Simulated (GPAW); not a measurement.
# PbS (Galena) (Fm-3m) in GPAW: a series of runs

Aim: see how the results for PbS (Galena) move with the level of theory and the settings. Levels: PBE, BLYP. Tasks: single point, relaxation of cell and atoms.

Program: GPAW 26.7.0. These are calculated values, not measurements. Logs are shortened: lines on timing, memory, paths and dates and some standing lists are left out, and cuts for length are marked. The log counts tension as positive stress, the text compression.

## Step 1: The structure

Symmetry: Fm-3m, No. 225, cubic system. The conventional cell has a = 5.931 Å, b = 5.931 Å, c = 5.931 Å, α = 90.00°, β = 90.00°, γ = 90.00°. Pb (site symmetry m-3m) has 6 S at 2.97 Å as nearest neighbours. Around S (site symmetry m-3m) lie 6 Pb at 2.97 Å.

## Step 2: Single point, PBE

run.py reads:

```python
import spglib
from ase import Atoms
from ase.dft.bandgap import bandgap
from ase.io import read, write
from ase.units import GPa
from gpaw import GPAW, PW

atoms = read('PbS.cif')
cell, positions, numbers = spglib.find_primitive(
    (atoms.cell[:], atoms.get_scaled_positions(), atoms.numbers), symprec=1e-4)
atoms = Atoms(numbers, cell=cell, scaled_positions=positions, pbc=True)

calc = GPAW(mode=PW(450),
            xc='PBE',
            kpts={'size': (6, 6, 6), 'gamma': True},
            occupations={'name': 'fermi-dirac', 'width': 0.05},
            nbands=19,
            convergence={'density': 1e-05, 'energy': 1e-05},
            maxiter=80,
            txt='gpaw.txt')
atoms.calc = calc
energy = atoms.get_potential_energy()
forces = atoms.get_forces()
stress = atoms.get_stress()
calc.write('gs.gpw')
write('result.traj', atoms)
print(f'Energy: {energy:.6f} eV')
print('Forces (eV/A):')
print(forces.round(4))
print('Stress (GPa):', (stress / GPa).round(3))
print('Fermi level:', round(calc.get_fermi_level(), 4), 'eV')
print(f'Gap: {bandgap(calc)[0]:.4f} eV, direct: {bandgap(calc, direct=True)[0]:.4f} eV')
```

PbS.cif reads:

```cif
data_PbS
_cell_length_a 5.93150000
_cell_length_b 5.93150000
_cell_length_c 5.93150000
_cell_angle_alpha 90.00000000
_cell_angle_beta 90.00000000
_cell_angle_gamma 90.00000000
_space_group_name_H-M_alt 'Fm-3m'
_space_group_name_Hall '-F 4 2 3'
_space_group_IT_number 225
loop_
_space_group_symop_operation_xyz
'x,y,z'
'-x,-y,-z'
'-y,x,z'
'y,-x,-z'
'-x,-y,z'
'x,y,-z'
'y,-x,z'
'-y,x,-z'
'x,-y,-z'
'-x,y,z'
'-y,-x,-z'
'y,x,z'
'-x,y,-z'
'x,-y,z'
'y,x,-z'
'-y,-x,z'
'z,x,y'
'-z,-x,-y'
'z,-y,x'
'-z,y,-x'
'z,-x,-y'
'-z,x,y'
'z,y,-x'
'-z,-y,x'
'-z,x,-y'
'z,-x,y'
'-z,-y,-x'
'z,y,x'
'-z,-x,y'
'z,x,-y'
'-z,y,x'
'z,-y,-x'
'y,z,x'
'-y,-z,-x'
'x,z,-y'
'-x,-z,y'
'-y,z,-x'
'y,-z,x'
'-x,z,y'
'x,-z,-y'
'-y,-z,x'
'y,z,-x'
'-x,-z,-y'
'x,z,y'
'y,-z,-x'
'-y,z,x'
'x,-z,y'
'-x,z,-y'
'x,y+1/2,z+1/2'
'-x,-y+1/2,-z+1/2'
'-y,x+1/2,z+1/2'
'y,-x+1/2,-z+1/2'
[... 63 lines left out ...]
'-z+1/2,y,-x+1/2'
'z+1/2,-x,-y+1/2'
'-z+1/2,x,y+1/2'
'z+1/2,y,-x+1/2'
'-z+1/2,-y,x+1/2'
'-z+1/2,x,-y+1/2'
'z+1/2,-x,y+1/2'
'-z+1/2,-y,-x+1/2'
'z+1/2,y,x+1/2'
'-z+1/2,-x,y+1/2'
'z+1/2,x,-y+1/2'
'-z+1/2,y,x+1/2'
'z+1/2,-y,-x+1/2'
'y+1/2,z,x+1/2'
'-y+1/2,-z,-x+1/2'
'x+1/2,z,-y+1/2'
'-x+1/2,-z,y+1/2'
'-y+1/2,z,-x+1/2'
'y+1/2,-z,x+1/2'
'-x+1/2,z,y+1/2'
'x+1/2,-z,-y+1/2'
'-y+1/2,-z,x+1/2'
'y+1/2,z,-x+1/2'
'-x+1/2,-z,-y+1/2'
'x+1/2,z,y+1/2'
'y+1/2,-z,-x+1/2'
'-y+1/2,z,x+1/2'
'x+1/2,-z,y+1/2'
'-x+1/2,z,-y+1/2'
'x+1/2,y+1/2,z'
'-x+1/2,-y+1/2,-z'
'-y+1/2,x+1/2,z'
'y+1/2,-x+1/2,-z'
'-x+1/2,-y+1/2,z'
'x+1/2,y+1/2,-z'
'y+1/2,-x+1/2,z'
'-y+1/2,x+1/2,-z'
'x+1/2,-y+1/2,-z'
'-x+1/2,y+1/2,z'
'-y+1/2,-x+1/2,-z'
'y+1/2,x+1/2,z'
'-x+1/2,y+1/2,-z'
'x+1/2,-y+1/2,z'
'y+1/2,x+1/2,-z'
'-y+1/2,-x+1/2,z'
'z+1/2,x+1/2,y'
'-z+1/2,-x+1/2,-y'
'z+1/2,-y+1/2,x'
'-z+1/2,y+1/2,-x'
'z+1/2,-x+1/2,-y'
'-z+1/2,x+1/2,y'
'z+1/2,y+1/2,-x'
'-z+1/2,-y+1/2,x'
'-z+1/2,x+1/2,-y'
'z+1/2,-x+1/2,y'
'-z+1/2,-y+1/2,-x'
'z+1/2,y+1/2,x'
'-z+1/2,-x+1/2,y'
'z+1/2,x+1/2,-y'
'-z+1/2,y+1/2,x'
'z+1/2,-y+1/2,-x'
'y+1/2,z+1/2,x'
'-y+1/2,-z+1/2,-x'
'x+1/2,z+1/2,-y'
'-x+1/2,-z+1/2,y'
'-y+1/2,z+1/2,-x'
'y+1/2,-z+1/2,x'
'-x+1/2,z+1/2,y'
'x+1/2,-z+1/2,-y'
'-y+1/2,-z+1/2,x'
'y+1/2,z+1/2,-x'
'-x+1/2,-z+1/2,-y'
'x+1/2,z+1/2,y'
'y+1/2,-z+1/2,-x'
'-y+1/2,z+1/2,x'
'x+1/2,-z+1/2,y'
'-x+1/2,z+1/2,-y'
loop_
_atom_site_label
_atom_site_type_symbol
_atom_site_symmetry_multiplicity
_atom_site_Wyckoff_symbol
_atom_site_fract_x
_atom_site_fract_y
_atom_site_fract_z
_atom_site_occupancy
Pb1 Pb 4 a 0.0000000000 0.0000000000 0.0000000000 1
S1 S 4 b 0.5000000000 0.0000000000 0.0000000000 1
```

Potentials or basis: GPAW PAW data sets (gpaw-data 1.2.1), pw.

On the command line:

```console
$ OMP_NUM_THREADS=1 python run.py
```

gpaw.txt:

```text
__  _  _
 | _ |_)|_||  |
 |__||  | ||/\| - 26.7.0

Input parameters:
  mode=PW(ecut=450.00000000000006),
  convergence={'density': 1e-05, 'energy': 1e-05},
  kpts=MonkhorstPack(size=(6, 6, 6), gamma=True),
  maxiter=80,
  nbands=19,
  occupations=Occupations(name='fermi-dirac', width=0.05),
  xc=XC(name='PBE')

Diagonalizing LCAO Hamiltonian
Converting LCAO to pw mode

                S

       Pb

Atoms  # Å, Bohr magnetons
|   | symbol |        x |        y |        z |    initial magnetic moments |
|---|--------|----------|----------|----------|-----------------------------|
| 0 |     Pb | 0.000000 | 0.000000 | 0.000000 | ( 0.0000,  0.0000,  0.0000) |
| 1 |      S | 2.965750 | 2.965750 | 2.965750 | ( 0.0000,  0.0000,  0.0000) |

Unit cell  # Å
| periodic |        x |        y |        z |  lengths |    angles |
|----------|----------|----------|----------|----------|-----------|
|      yes | 0.000000 | 2.965750 | 2.965750 | 4.194204 | 60.000000 |
|      yes | 2.965750 | 0.000000 | 2.965750 | 4.194204 | 60.000000 |
|      yes | 2.965750 | 2.965750 | 0.000000 | 4.194204 | 60.000000 |

Number of symmetries: 48
Symmetry operations  # r_c * U_cc + t_c -> r_c
|    | kind |            matrix            |
|----|------|------------------------------|
|  0 |  σ   |  1, 0, 0,  1, 0,-1,  1,-1, 0 |
|  1 |  C2  |  1, 0, 0,  1,-1, 0,  1, 0,-1 |
|  2 |  E   |  1, 0, 0,  0, 1, 0,  0, 0, 1 |
|  3 |  σ   |  1, 0, 0,  0, 0, 1,  0, 1, 0 |
|  4 |  C4  |  1, 0,-1,  1, 0, 0,  1,-1, 0 |
|  5 |  S6  |  1, 0,-1,  1,-1, 0,  1, 0, 0 |
|  6 |  σ   |  1, 0,-1,  0, 1,-1,  0, 0,-1 |
|  7 |  C3  |  1, 0,-1,  0, 0,-1,  0, 1,-1 |
|  8 |  S6  |  1,-1, 0,  1, 0, 0,  1, 0,-1 |
|  9 |  C4  |  1,-1, 0,  1, 0,-1,  1, 0, 0 |
| 10 |  C3  |  1,-1, 0,  0,-1, 1,  0,-1, 0 |
| 11 |  σ   |  1,-1, 0,  0,-1, 0,  0,-1, 1 |
| 12 |  σ   |  0, 1, 0,  1, 0, 0,  0, 0, 1 |
| 13 |  C4  |  0, 1, 0,  0, 1,-1, -1, 1, 0 |
| 14 |  C3  |  0, 1, 0,  0, 0, 1,  1, 0, 0 |
| 15 |  S6  |  0, 1, 0, -1, 1, 0,  0, 1,-1 |
| 16 |  C2  |  0, 1,-1,  1, 0,-1,  0, 0,-1 |
| 17 |  σ   |  0, 1,-1,  0, 1, 0, -1, 1, 0 |
| 18 |  S4  |  0, 1,-1,  0, 0,-1,  1, 0,-1 |
| 19 |  C4  |  0, 1,-1, -1, 1, 0,  0, 1, 0 |
| 20 |  C3  |  0, 0, 1,  1, 0, 0,  0, 1, 0 |
| 21 |  σ   |  0, 0, 1,  0, 1, 0,  1, 0, 0 |
| 22 |  S6  |  0, 0, 1,  0,-1, 1, -1, 0, 1 |
| 23 |  C4  |  0, 0, 1, -1, 0, 1,  0,-1, 1 |
| 24 |  S4  |  0, 0,-1,  1, 0,-1,  0, 1,-1 |
| 25 |  C3  |  0, 0,-1,  0, 1,-1,  1, 0,-1 |
| 26 |  C2  |  0, 0,-1,  0,-1, 0, -1, 0, 0 |
| 27 |  S6  |  0, 0,-1, -1, 0, 0,  0,-1, 0 |
| 28 |  S4  |  0,-1, 1,  1,-1, 0,  0,-1, 0 |
| 29 |  C4  |  0,-1, 1,  0, 0, 1, -1, 0, 1 |
| 30 |  C2  |  0,-1, 1,  0,-1, 0,  1,-1, 0 |
| 31 |  σ   |  0,-1, 1, -1, 0, 1,  0, 0, 1 |
| 32 |  C3  |  0,-1, 0,  1,-1, 0,  0,-1, 1 |
| 33 |  S6  |  0,-1, 0,  0, 0,-1, -1, 0, 0 |
| 34 |  S4  |  0,-1, 0,  0,-1, 1,  1,-1, 0 |
| 35 |  C2  |  0,-1, 0, -1, 0, 0,  0, 0,-1 |
| 36 |  C2  | -1, 1, 0,  0, 1, 0,  0, 1,-1 |
| 37 |  S6  | -1, 1, 0,  0, 1,-1,  0, 1, 0 |
| 38 |  S4  | -1, 1, 0, -1, 0, 1, -1, 0, 0 |
| 39 |  C3  | -1, 1, 0, -1, 0, 0, -1, 0, 1 |
| 40 |  S6  | -1, 0, 1,  0, 0, 1,  0,-1, 1 |
| 41 |  C2  | -1, 0, 1,  0,-1, 1,  0, 0, 1 |
| 42 |  C3  | -1, 0, 1, -1, 1, 0, -1, 0, 0 |
| 43 |  S4  | -1, 0, 1, -1, 0, 0, -1, 1, 0 |
| 44 |  C2  | -1, 0, 0,  0, 0,-1,  0,-1, 0 |
| 45 |  i   | -1, 0, 0,  0,-1, 0,  0, 0,-1 |
| 46 |  σ   | -1, 0, 0, -1, 1, 0, -1, 0, 1 |
| 47 |  C2  | -1, 0, 0, -1, 0, 1, -1, 1, 0 |

BZ-sampling:
  Number of BZ points: 216
  Number of IBZ points: 16

  Monkhorst-Pack size: [6, 6, 6]
  Monkhorst-Pack shift: [0.08333333333333333, 0.08333333333333333, 0.08333333333333333]

K-points  # in reciprocal-cell coordinates
|     |                                coordinates |     weight |
|-----|--------------------------------------------|------------|
|   0 | (  0.00000000,   0.00000000,   0.00000000) | 0.00462963 |
|   1 | (  0.16666667,   0.16666667,   0.00000000) | 0.02777778 |
|   2 | (  0.16666667,   0.16666667,   0.16666667) | 0.03703704 |
|   3 | (  0.33333333,   0.16666667,   0.16666667) | 0.05555556 |
|   4 | (  0.33333333,   0.33333333,  -0.33333333) | 0.05555556 |
|   5 | (  0.33333333,   0.33333333,   0.00000000) | 0.02777778 |
|   6 | (  0.33333333,   0.33333333,   0.16666667) | 0.11111111 |
|   7 | (  0.33333333,   0.33333333,   0.33333333) | 0.03703704 |
|   8 | (  0.50000000,   0.33333333,  -0.33333333) | 0.11111111 |
|   9 | (  0.50000000,   0.33333333,  -0.16666667) | 0.05555556 |
| ... |                                            |            |
|  15 | (  0.50000000,   0.50000000,   0.50000000) | 0.01851852 |

Plane wave coefficients: 1158
Cutoff: 450.00000000000006 eV

Spin-components: 1 (collinear spins)
Bands:           19
Projectors:      11
Spin-degeneracy: 2
Datatype:        complex128

Density:
  Valence electrons: 20.0
  Components: 1
  Grid points: [21 21 21]
  Charge: 0.0  # |e|

Potential:
  Grid points: [21 21 21]

species:
  Pb:
    name:    Lead
    Z:       82.0
    valence: 14
    core:    68
    charge:  0.0  # [|e|]
    compensation charges:
      type: gauss
      rc: 0.38  # [Å]
      lmax: 2
    cutoffs:
      filter: 2.36  # [Å]
      core: 2.43  # [Å]
    projectors
    | kind |    occ | energy [eV] | rcut [Å] |
    |------|--------|-------------|----------|
    |   6s |  2.000 |     -11.969 |    1.259 |
    |   6p |  2.000 |      -3.506 |    1.275 |
    |   5d | 10.000 |     -21.211 |    1.217 |
    |    s |        |      15.243 |    1.259 |
    |    p |        |      23.705 |    1.275 |
    |    d |        |       6.001 |    1.217 |

    Using partial waves for Pb as LCAO basis

  S:
    name:    Sulfur
    Z:       16.0
    valence: 6
    core:    10
    charge:  0.0  # [|e|]
    compensation charges:
      type: gauss
      rc: 0.24  # [Å]
      lmax: 2
    cutoffs:
      filter: 1.77  # [Å]
      core: 1.66  # [Å]
    projectors
    | kind |    occ | energy [eV] | rcut [Å] |
    |------|--------|-------------|----------|
    |   3s |  2.000 |     -17.254 |    0.974 |
    |   3p |  4.000 |      -7.008 |    0.979 |
    |    s |        |       9.957 |    0.974 |
    |    p |        |      20.203 |    0.979 |
    |    d |        |       0.000 |    0.900 |

    Using partial waves for S as LCAO basis

Reference energy: -578132.083262  # eV

eigensolver:
  PPCG
  Converge bands: occupied
  niter=2

density mixing:
  MSR1-Mixer
  Pratt-step length: 0.05
  Maximum mixing coefficient: 0.75
  Old densities: 10
  SVD Regularization: 0.005
  Good broyden scale: 1.0
  Trust region scale: 1.0
  Backstep threshold: 4.0
  History deletion threshold: 6.0
  Fourier metric: weight=20.0, sigma=0.015

occupation numbers:
  Fermi-Dirac:
    width: 0.0500  # eV

poisson solver:
  ecut: 3600.0000000000005  # eV

xc functional:
  name: PBE with 2 nearest neighbor stencil

convergence criteria:
- Maximum integral of absolute [dens]ity change: 1e-05 electrons / valence electron
- Maximum [total energy] change in last 3 cyles: 1e-05 eV / valence electron
- Maximum integral of absolute [eigenst]ate change: 4e-08 eV^2 / valence electron
maximum number of iterations: 80

SCF iterations
|iter     | |      energy | eigst |  dens |
|---------|-|-------------|-------|-------|
|iter:   1| |   -9.377999 | -0.20 |       |
|iter:   2| |   -9.269492 | -2.03 | -1.16 |
|iter:   3| |   -8.943024 | -1.64 | -1.21 |
|iter:   4| |   -8.945059 | -3.81 | -1.82 |
|iter:   5| |   -8.946117 | -4.29 | -2.16 |
|iter:   6| |   -8.946156 | -5.65 | -3.16 |
|iter:   7| |   -8.946163c| -6.69 | -3.63 |
|iter:   8| |   -8.946163c| -7.68c| -4.46 |
|iter:   9| |   -8.946163c| -7.70c| -5.19c|

Converged in 9 steps
Energy contributions relative to reference atoms: (reference = -578132.083262)

Energy contributions:
  Kinetic:          18.836478
  Coulomb:         -19.166162
  Zero:              0.032596
  External:          0.000000
  Xc:               -8.648751
  Entropy:          -0.000648
  Spinorbit:         0.000000
  ----------------------------
  Free energy:      -8.946487
  Extrapolated:     -8.946163

dipole moment: (-25.075979, -25.075979, -25.075979)  # |e|*Ang

Fermi level: 6.425
Eigenvalues  # (at kpt = [0.000, 0.000, 0.000])
| band index |      eig [eV] | occ [0-2] |
|------------|---------------|-----------|
|          0 |       -10.578 |     2.000 |
|        ... |               |           |
|          2 |       -10.578 |     2.000 |
|          3 |       -10.569 |     2.000 |
|          4 |       -10.569 |     2.000 |
|          5 |        -7.359 |     2.000 |
|          6 |         0.258 |     2.000 |
|          7 |         4.048 |     2.000 |
[... 9 lines left out ...]
|         17 |        15.284 |     0.000 |
|         18 |        15.284 |     0.000 |

Gap: 0.312 eV
Transition (v -> c):
  (s=0, k=15, n=9, [0.50, 0.50, 0.50]) -> (s=0, k=15, n=10, [0.50, 0.50, 0.50])
No difference between direct/indirect transitions

Forces  # eV/Ang
|       x |        y |        z |
|---------|----------|----------|
| 0.00000 | -0.00000 | -0.00000 |  # Pb   0
| 0.00000 | -0.00000 | -0.00000 |  # S    1

Stress tensor  # eV/Ang^3
|         x |         y |         z |
|-----------|-----------|-----------|
| -0.008458 |  0.000000 |  0.000000 |
|  0.000000 | -0.008458 |  0.000000 |
|  0.000000 |  0.000000 | -0.008458 |

# Writing to gs.gpw (mode='')
```

Run time: 9 s. Hardware: 1 thread of Arm Neoverse V1, shared host; peak memory 0.14 GiB.

What came out:

```yaml
Free_energy: -8.9465 eV
Pressure: 1.4 GPa
Band_gap_on_the_k_mesh: 0.31 eV, direct
```

Caveat: the cutoff is short for stress and forces, so pressures can be off by a GPa or more; spin-orbit coupling is left out, which as a rule narrows the gap of such compounds by several tenths of an eV. A k mesh can miss the band edges.

## Step 3: Relaxation of cell and atoms, BLYP

run.py reads:

```python
from ase.filters import FrechetCellFilter
from ase.io import read, write
from ase.optimize import FIRE
from gpaw import GPAW, PW, setup_paths

setup_paths.insert(0, '.')

atoms = read('PbS.xyz')

calc = GPAW(mode=PW(600),
            xc='BLYP',
            kpts={'size': (8, 8, 8), 'gamma': True},
            occupations={'name': 'fermi-dirac', 'width': 0.05},
            nbands=19,
            convergence={'density': 1e-05, 'forces': 0.0001},
            eigensolver='davidson',
            maxiter=150,
            txt='gpaw.txt')
atoms.calc = calc
opt = FIRE(FrechetCellFilter(atoms), trajectory='relax.traj', logfile='-')
done = opt.run(fmax=0.05, steps=100)
calc.write('gs.gpw')
write('result.traj', atoms)
print('Converged:', done)
print('Cell:', atoms.cell.cellpar().round(4))
print('Volume:', round(atoms.get_volume(), 4))
print(atoms.get_scaled_positions().round(5))
```

PbS.xyz reads:

```xyz
2
Lattice="0.0000000000 2.9657500000 2.9657500000 2.9657500000 0.0000000000 2.9657500000 2.9657500000 2.9657500000 0.0000000000" Properties=species:S:1:pos:R:3 pbc="T T T"
Pb     0.0000000000      0.0000000000      0.0000000000
S      2.9657500000      2.9657500000      2.9657500000
```

Potentials or basis: PAW data sets generated in the run's folder for this functional, pw.

On the command line:

```console
$ gpaw-setup -f BLYP Pb S
$ OMP_NUM_THREADS=1 python run.py
```

It took 4.4 min on 1 thread of Arm Neoverse N1, shared host; peak memory 0.3 GiB.

It converged, with:

* Free energy: -7.9520 eV
* Relaxed volume: 28.93 Å³/atom
* Relaxed cell: a = 4.341 Å, b = 4.341 Å, c = 4.341 Å, α = 60.00°, β = 60.00°, γ = 60.00°
* Space group after relaxing (to 0.05 Å): Fm-3m (No. 225)
* Energy gained by relaxing: 44.8 meV/atom
* Ionic steps: 11
* Pressure after relaxing: -0.2 GPa
* Band gap on the k mesh: 0.74 eV, direct

Step by step:
```csv
step,energy change (eV),largest force (eV/Å),pressure (GPa),volume (Å³)
1,0.0000,0.0000,5.68,52.17
2,-0.0239,0.0000,4.74,52.90
3,-0.0581,0.0000,3.13,54.27
4,-0.0836,0.0000,1.26,56.12
5,-0.0888,0.0000,-0.50,58.23
6,-0.0888,0.0000,-0.49,58.21
7,-0.0889,0.0000,-0.46,58.17
8,-0.0891,0.0000,-0.42,58.11
9,-0.0892,0.0000,-0.36,58.04
10,-0.0894,0.0000,-0.29,57.95
11,-0.0895,0.0000,-0.21,57.85
```

Final structure:
```
Pb S
1.0
     0.00000    3.06973    3.06973
     3.06973    0.00000    3.06973
     3.06973    3.06973    0.00000
Pb S
1 1
Cartesian
  0.0000 0.0000 0.0000
  3.0697 3.0697 3.0697
```

Levels at points of the mesh, in eV from the valence-band top:
```
           k point  band 6  band 7  band 8  band 9  band 10  band 11  band 12  band 13  band 14  band 15
(0.00, 0.00, 0.00)  -12.63   -6.21   -1.59   -1.59    -1.59     4.84     4.84     4.84     7.22     7.22
(0.50, 0.50, 0.00)  -11.37   -7.08   -4.19   -2.69    -2.69     4.66     5.26     5.26     5.28    11.14
(0.50, 0.50, 0.50)  -11.64   -8.26   -1.25   -1.25     0.00     0.74     2.18     2.18     8.93    10.40
```

Caveat: the real-space grid changes only in steps as the cell moves; spin-orbit coupling is left out, which as a rule narrows the gap of such compounds by several tenths of an eV; the volume moved by +11 % from the deposited cell, more than functionals usually miss.
